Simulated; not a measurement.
# ScAs: pressure against volume, part 2 of 2

Aim: scale the cell of ScAs up and down at fixed shape and fractional positions, and get the equilibrium volume and bulk modulus with LAPW, PAW and all-electron datasets made for the crystal.

DFT PBE; a database cell (COD). «Crystal datasets» are all-electron PAW datasets made for this crystal. The steps go on from the part before.

## Step 7: Volume × 1.03, LAPW

File input.yaml:

```yaml
crystal:
  lattice:
    - [0.0, 2.770665133, 2.770665133]
    - [2.770665133, 0.0, 2.770665133]
    - [2.770665133, 2.770665133, 0.0]
  atoms:
    - { symbol: Sc, position: [0.0, 0.0, 0.0] }
    - { symbol: As, position: [0.5, 0.5, 0.5] }
kpoints:
  mp_grid: { grid: [10, 10, 10] }
scf:
  occupations: { method: fermi_dirac, width: 0.08 }
hamiltonian:
  xc: pbe
  pseudopotentials: { kind: all_electron, lapw: { basis_error: 0.0005 } }
output:
  forces: true
  stress: true
  eigenvalues: true
```

The program printed, shortened:

```text
LAPW: plane waves up to 8.021 Å⁻¹, error target 5.0e-4 eV per atom; small_component_spin mean_spin; Sc in spheres of 1.394 Å, 11 of its electrons in bands, Dirac shells []; As in spheres of 1.377 Å, 23 of its electrons in bands, Dirac shells []
[...]
Pseudopotentials: kind: all_electron
Pseudopotential: Sc, LAPW, valence charge 11, Koelling and Harmon's equation, gaussian nucleus
Pseudopotential: As, LAPW, valence charge 23, Koelling and Harmon's equation, gaussian nucleus
Functional definition: PBE
[...]
Crystal: 2 atoms, lattice volume = 42.538 Å³
Basis set: ecut = 245.09238290354745 eV, 339 PW (Γ), exchange–correlation at level 2
Bands: 21, of which v1, the nominal top of the filled ones, is band 17 counted from 1 (16 counted from 0)
Symmetry: 48 space group operations
Space group: Fm-3m (ITA 225), of the structure as read, at distance tolerance 3.5e-5 Å
k-points: 47 of 1000
[...]
the basis was enlarged: its passes take 173.1 KiB over the memory plan, 1 of 1 planned eigensolver slots
[...]
SCF iter   8: F=-82322.234948 eV  HF=-82322.234948 eV  |F-HF|=2.51e-8  |Δ(HF+E_count)|=   1.99e-7  Δρ=3.84e-6  dr2=1.16e-8  ethr=9.29e-10  ⟨swp⟩=2.1  Hψ=3022  notcnv=0
[...]
SCF converged after 8 iterations
Free energy (F): -82322.234948 eV
[...]
E sigma→0 (E₀):  -82322.231612 eV
Entropy (-TS):   -0.006673 eV (-3.336 meV/atom)
Fermi energy:    11.054557 eV
[...]
--- Forces (eV/Å), atoms counted from 1 ---
  atom   1  Sc     0.00000000    -0.00000000     0.00000000
  atom   2  As     0.00000000    -0.00000000    -0.00000000
[...]
--- Stress (GPa, compression-positive) ---
       -2.525839      -0.000000       0.000000
       -0.000000      -2.525839       0.000000
        0.000000       0.000000      -2.525839
  P = ⅓ Tr σ = -2.5258 GPa (-25.258 kbar)
--- Band table (eV; the first three rows and the last of 47) ---
[... band rows left out ...]
[...]
```

It took 7.8 s on 1 thread, shared host.

This run gives: pressure -2.53 GPa; no gap.

## Step 8: Volume × 1.03, PAW

Changes to input.yaml since step 7:

```diff
@@ -14,3 +14,3 @@
   xc: pbe
-  pseudopotentials: { kind: all_electron, lapw: { basis_error: 0.0005 } }
+  pseudopotentials: { kind: paw }
 output:
@@ -19 +19,2 @@
   eigenvalues: true
+  efg: { contact_densities: true }
```

The program printed, shortened:

```text
[...]
[... 4 set-up lines as earlier in the session ...]
[...]
Crystal: 2 atoms, lattice volume = 42.538 Å³
Basis set: ecut = 420 eV, 869 PW (Γ), exchange–correlation on 54×54×54 points (8 copies of the dense FFT grid, shifted against one another)
Bands: 17, of which v1, the nominal top of the filled ones, is band 13 counted from 1 (12 counted from 0)
[... 2 set-up lines as earlier in the session ...]
k-points: 47 of 1000
[...]
SCF iter   1: F=—  HF=-6994.700430 eV  |F-HF|=—  |Δ(HF+E_count)|=         —  Δρ=5.63e-4  dr2=6.80e-5  ethr=1.77e-3  ⟨swp⟩=4.8  Hψ=3304  notcnv=0
[...]
  atom   1  Sc    -0.00000000     0.00000000     0.00000000
  atom   2  As     0.00000000    -0.00000000    -0.00000000
[...]
--- Stress (GPa, compression-positive) ---
       -2.527527      -0.000000      -0.000000
       -0.000000      -2.527527       0.000000
       -0.000000       0.000000      -2.527527
  P = ⅓ Tr σ = -2.5275 GPa (-25.275 kbar)
--- PAW observables at the nuclei: V_zz in 10²¹ V/m², potentials from the cell's mean, atoms counted from 1 ---
  atom   1  Sc V_zz =    +0.000000   η = 0.0000   by run symmetry: forbidden
            electrostatic potential = -2369.306146 V   contact ρ = 48555.129868 e/Å³
  atom   2  As V_zz =    -0.000000   η = 0.0000   by run symmetry: forbidden
            electrostatic potential = -4516.747877 V   contact ρ = 235490.341828 e/Å³
--- Band table (eV; the first three rows and the last of 47) ---
  k-point 0: bands = ["-39.2143", "-24.1090", "-24.1090", "-24.0943", "-24.0943", "-24.0943", "-17.8035", "-17.8035", "-17.8035", "-0.9547", "11.3500", "11.3500", "11.3500", "11.4952", "11.4952", "11.4952", "11.8723"]
[...]
```

It took 2.9 s on 1 thread, shared host.

Result: pressure -2.53 GPa; no gap.

## Step 9: Volume × 1.06, LAPW

File input.yaml:

```yaml
crystal:
  lattice:
    - [0.0, 2.7973077783, 2.7973077783]
    - [2.7973077783, 0.0, 2.7973077783]
    - [2.7973077783, 2.7973077783, 0.0]
  atoms:
    - { symbol: Sc, position: [0.0, 0.0, 0.0] }
    - { symbol: As, position: [0.5, 0.5, 0.5] }
kpoints:
  mp_grid: { grid: [10, 10, 10] }
scf:
  occupations: { method: fermi_dirac, width: 0.08 }
hamiltonian:
  xc: pbe
  pseudopotentials: { kind: all_electron, lapw: { basis_error: 0.0005 } }
output:
  forces: true
  stress: true
  eigenvalues: true
```

The program printed, shortened:

```text
LAPW: plane waves up to 7.929 Å⁻¹, error target 5.0e-4 eV per atom; small_component_spin mean_spin; Sc in spheres of 1.409 Å, 11 of its electrons in bands, Dirac shells []; As in spheres of 1.389 Å, 23 of its electrons in bands, Dirac shells []
[...]
[... 4 set-up lines as earlier in the session ...]
[...]
Crystal: 2 atoms, lattice volume = 43.777 Å³
Basis set: ecut = 239.54329678659315 eV, 339 PW (Γ), exchange–correlation at level 2
Bands: 21, of which v1, the nominal top of the filled ones, is band 17 counted from 1 (16 counted from 0)
[... 2 set-up lines as earlier in the session ...]
k-points: 47 of 1000
[...]
the basis was enlarged: its passes take 174.6 KiB over the memory plan, 1 of 1 planned eigensolver slots
[...]
SCF iter   8: F=-82322.207365 eV  HF=-82322.207365 eV  |F-HF|=1.95e-8  |Δ(HF+E_count)|=   4.94e-7  Δρ=3.56e-6  dr2=1.03e-8  ethr=7.95e-10  ⟨swp⟩=2.4  Hψ=3093  notcnv=0
[...]
SCF converged after 8 iterations
Free energy (F): -82322.207365 eV
[...]
E sigma→0 (E₀):  -82322.204055 eV
Entropy (-TS):   -0.006619 eV (-3.310 meV/atom)
Fermi energy:    10.663092 eV
[...]
--- Forces (eV/Å), atoms counted from 1 ---
  atom   1  Sc     0.00000000    -0.00000000    -0.00000000
  atom   2  As     0.00000000    -0.00000000    -0.00000000
[...]
--- Stress (GPa, compression-positive) ---
       -4.554702       0.000000      -0.000000
        0.000000      -4.554702      -0.000000
       -0.000000      -0.000000      -4.554702
  P = ⅓ Tr σ = -4.5547 GPa (-45.547 kbar)
--- Band table (eV; the first three rows and the last of 47) ---
[... band rows left out ...]
[...]
```

It took 8.2 s on 1 thread, shared host.

In short: pressure -4.55 GPa; no gap.

## Step 10: Volume × 1.06, PAW

Changes to input.yaml since step 9:

```diff
@@ -14,3 +14,3 @@
   xc: pbe
-  pseudopotentials: { kind: all_electron, lapw: { basis_error: 0.0005 } }
+  pseudopotentials: { kind: paw }
 output:
@@ -19 +19,2 @@
   eigenvalues: true
+  efg: { contact_densities: true }
```

The program printed, shortened:

```text
[...]
[... 4 set-up lines as earlier in the session ...]
[...]
Crystal: 2 atoms, lattice volume = 43.777 Å³
Basis set: ecut = 420 eV, 869 PW (Γ), exchange–correlation on 54×54×54 points (8 copies of the dense FFT grid, shifted against one another)
Bands: 17, of which v1, the nominal top of the filled ones, is band 13 counted from 1 (12 counted from 0)
[... 2 set-up lines as earlier in the session ...]
k-points: 47 of 1000
[...]
SCF iter   1: F=—  HF=-6994.672915 eV  |F-HF|=—  |Δ(HF+E_count)|=         —  Δρ=5.85e-4  dr2=5.93e-5  ethr=1.77e-3  ⟨swp⟩=4.7  Hψ=3311  notcnv=0
[...]
  atom   1  Sc     0.00000000     0.00000000     0.00000000
  atom   2  As     0.00000000    -0.00000000    -0.00000000
[...]
--- Stress (GPa, compression-positive) ---
       -4.556950      -0.000000       0.000000
        0.000000      -4.556950      -0.000000
       -0.000000      -0.000000      -4.556950
  P = ⅓ Tr σ = -4.5570 GPa (-45.570 kbar)
--- PAW observables at the nuclei: V_zz in 10²¹ V/m², potentials from the cell's mean, atoms counted from 1 ---
  atom   1  Sc V_zz =    +0.000000   η = 0.0000   by run symmetry: forbidden
            electrostatic potential = -2368.775588 V   contact ρ = 48555.086103 e/Å³
  atom   2  As V_zz =    +0.000000   η = 0.0000   by run symmetry: forbidden
            electrostatic potential = -4516.341753 V   contact ρ = 235490.689804 e/Å³
--- Band table (eV; the first three rows and the last of 47) ---
  k-point 0: bands = ["-39.6996", "-24.4819", "-24.4819", "-24.4683", "-24.4683", "-24.4683", "-18.2830", "-18.2830", "-18.2830", "-1.2140", "10.9183", "10.9183", "10.9183", "11.1010", "11.1010", "11.1010", "11.4488"]
[...]
```

Wall time 3 s (1 thread, shared host).

Result: pressure -4.56 GPa; no gap.

## Step 11: Volume × 1.06, crystal datasets

Changes to input.yaml since step 10:

```diff
@@ -14,3 +14,3 @@
   xc: pbe
-  pseudopotentials: { kind: paw }
+  pseudopotentials: { kind: all_electron, datasets: crystal }
 output:
```

The program printed, shortened:

```text
[...]
[... 4 set-up lines as earlier in the session ...]
[...]
Crystal: 2 atoms, lattice volume = 43.777 Å³
Basis set: ecut = 240 eV, 339 PW (Γ), exchange–correlation on 40×40×40 points (8 copies of the dense FFT grid, shifted against one another)
Bands: 12, of which v1, the nominal top of the filled ones, is band 8 counted from 1 (7 counted from 0)
[... 2 set-up lines as earlier in the session ...]
k-points: 47 of 1000
[...]
  atom   1  Sc    -0.00000000     0.00000000     0.00000000
  atom   2  As     0.00000000     0.00000000    -0.00000000
[...]
--- Stress (GPa, compression-positive) ---
       -4.554767      -0.000000       0.000000
        0.000000      -4.554767      -0.000000
        0.000000      -0.000000      -4.554767
  P = ⅓ Tr σ = -4.5548 GPa (-45.548 kbar)
  It holds what live shells' own plane waves past their cutoff add
--- PAW observables at the nuclei: V_zz in 10²¹ V/m², potentials from the cell's mean, atoms counted from 1 ---
  atom   1  Sc V_zz =    -0.000000   η = 0.0000   by run symmetry: forbidden
            electrostatic potential = -2368.747470 V   contact ρ = 48600.887846 e/Å³
  atom   2  As V_zz =    -0.000000   η = 0.0000   by run symmetry: forbidden
            electrostatic potential = -4516.276320 V   contact ρ = 235562.037256 e/Å³
--- Band table (eV; the first three rows and the last of 47) ---
  k-point 0: bands = ["-39.2069", "-17.7893", "-17.7893", "-17.7893", "-0.7193", "11.4118", "11.4118", "11.4118", "11.5947", "11.5947"]
[...]
```

Wall time 8.2 s (1 thread, shared host).

Read from it: pressure -4.55 GPa; no gap.

## Step 12: Fits

The rows at scale 1 come from earlier runs of the unscaled cell with the same settings.

```
          method  volume (Å³/atom)  F above the lowest (meV/atom)  pressure (GPa)
            LAPW            19.421                           20.0            5.69
            LAPW            20.030                            4.5            2.57
            LAPW            20.650                            0.0           -0.17
            LAPW            21.269                            5.3           -2.53
            LAPW            21.889                           19.1           -4.55
             PAW            19.421                           20.1            5.69
             PAW            20.030                            4.5            2.57
             PAW            20.650                            0.0           -0.17
             PAW            21.269                            5.3           -2.53
             PAW            21.889                           19.1           -4.56
crystal datasets            19.421                              –            5.69
crystal datasets            20.650                              –           -0.17
crystal datasets            21.889                              –           -4.55
```

## Step 13: Results

What follows sums up all 2 parts.

| quantity | value |
| --- | --- |
| equilibrium volume (LAPW) | 20.608 Å³/atom |
| bulk modulus (LAPW) | 85 GPa |
| its pressure derivative (LAPW) | 4.0 |
| equilibrium volume (PAW) | 20.608 Å³/atom |
| bulk modulus (PAW) | 85 GPa |
| its pressure derivative (PAW) | 4.0 |

**Reading.** A third-order Birch-Murnaghan fit to the LAPW pressures puts zero pressure at 20.61 Å³/atom, -0.2 % from the given cell, with a bulk modulus of 85 GPa. PAW's volume lies less than 0.01 % and its modulus less than 0.1 % from LAPW's. No thermal or zero-point expansion is included.
